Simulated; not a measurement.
The cell comes from COD entry 2310164, which wasn't checked; take it as a given geometry. The listed cell was then made from it by scaling, straining or moving an atom.

An input for NbIr: DFT, LDA, PAW with the program's default frozen-core files, scalar-relativistic. The PAW files were made with PBE; their cores are remade for this functional.

Command: `dft run input.yaml --threads 1 --pin off --max-ram 3072MiB --backend cpu --events-out ev --progress --plain --runs-dir out` The run took 13 s on 1 thread of Intel(R) Xeon(R) 6975P-C (Granite Rapids), on a shared host, peak memory 0.64 GiB.

```yaml
crystal:
  lattice:
    - [2.848, -0.02848, -0.02848]
    - [-0.02848, 2.848, -0.02848]
    - [-0.03863, -0.03863, 3.863]
  atoms:
    - { symbol: Nb, position: [0.5, 0.5, 0.5] }
    - { symbol: Ir, position: [0.0, 0.0, 0.0] }
kpoints:
  mp_grid: { grid: [14, 14, 11] }
scf:
  occupations: { method: fermi_dirac, width: 0.08 }
hamiltonian:
  xc: lda
  pseudopotentials: { kind: paw }
output:
  forces: true
  stress: true
  eigenvalues: true
  efg: { contact_densities: true }
```

The results part of the log:

```
SCF 1 converged in 6 iterations: F = -16107.053296 eV  dr2 = 1.59e-9
  greatest PAW one-centre occupation: 1.000 electrons in one spin orbital (limit 2), on the Ir atom at site 1 (counted from 0), in its partial waves of l = 0
SCF converged after 6 iterations
Free energy (F): -16107.053296 eV
Harris-Foulkes:  -16107.053296 eV  (|F-HF|=4.38e-10)
Internal energy: -16107.020221 eV  (E = F + TS)
E sigma→0 (E₀):  -16107.036759 eV
Entropy (-TS):   -0.033076 eV (-16.538 meV/atom)
Fermi energy:    21.555201 eV
--- Per-component energies (eV) ---
  E_band       = -168.320236
  E_kinetic    = 1019.645374
  E_local      = -1866.263737  (includes V_loc(G=0)·N_el)
  E_nonlocal   = 203.437826
  E_hartree    = 668.941586
  E_xc         = -441.893601
  E_vxc        = -513.869441  (∫ρ·V_xc dr)
  E_paw        = -11918.214868  (= ΣΔE_a)
  E_vpaw       = -349.153370  (= ΣTr[D̂ρ^β])
  E_aug_tail   = 0.000056  (compensation charges beyond the density's cutoff)
  E_ewald      = -3773.510154
  E_core_change = 0.837297  (= ΣΔE_core)
  E_smearing   = -0.033076  (= −TS)
  E_closure    = 0.000000  (closes the sum)
  Σ components = -16107.053296   (vs F -16107.053296, Δ=0.00e0)
--- Forces (eV/Å), atoms counted from 1 ---
  atom   1  Nb     0.00000000    -0.00000000     0.00000000
  atom   2  Ir     0.00000000     0.00000000     0.00000000
  max |Σ_I F_I| component: 5.92e-30 eV/Å
--- Stress (GPa, compression-positive) ---
       -6.588220       1.085173       2.730562
        1.085173      -6.588220       2.730562
        2.730562       2.730562      -6.082012
  P = ⅓ Tr σ = -6.4195 GPa (-64.195 kbar)
--- PAW observables at the nuclei: V_zz in 10²¹ V/m², potentials from the cell's mean, atoms counted from 1 ---
  atom   1  Nb V_zz =    -1.548459   η = 0.1924   by run symmetry: allowed
            electrostatic potential = -6150.672806 V   contact ρ = 538587.693868 e/Å³
  atom   2  Ir V_zz =    +5.546412   η = 0.1664   by run symmetry: allowed
            electrostatic potential = -15793.135121 V   contact ρ = 11123861.982684 e/Å³
--- Band table (eV; the first three rows and the last of 582) ---
  k-point 0: bands = ["-70.5145", "-33.1599", "-27.3593", "-27.1919", "-27.1850", "-9.3160", "-8.7820", "-8.7601", "13.0340", "15.6278", "16.0300", "19.1456", "19.3502", "20.6152", "21.2715", "23.0462", "25.3956", "25.9197", "25.9241"]
  k-point 1: bands = ["-70.5145", "-33.1606", "-27.3580", "-27.1918", "-27.1849", "-9.3247", "-8.7828", "-8.7606", "13.1554", "15.7041", "16.0773", "19.2049", "19.3966", "20.5081", "21.2884", "22.8773", "25.0436", "25.6821", "25.8176"]
  k-point 2: bands = ["-70.5145", "-33.1625", "-27.3543", "-27.1916", "-27.1847", "-9.3479", "-8.7849", "-8.7621", "13.5051", "15.9225", "16.2137", "19.3768", "19.5249", "20.2231", "21.3348", "22.3484", "24.2531", "25.0937", "25.2493"]
  k-point 581: bands = ["-70.4921", "-32.9338", "-27.4198", "-27.4194", "-27.3060", "-9.6401", "-9.6221", "-9.1707", "16.8825", "17.7901", "17.9461", "18.0405", "19.4657", "19.6403", "20.3540", "22.9437", "24.0460", "27.5426", "28.1896"]
```
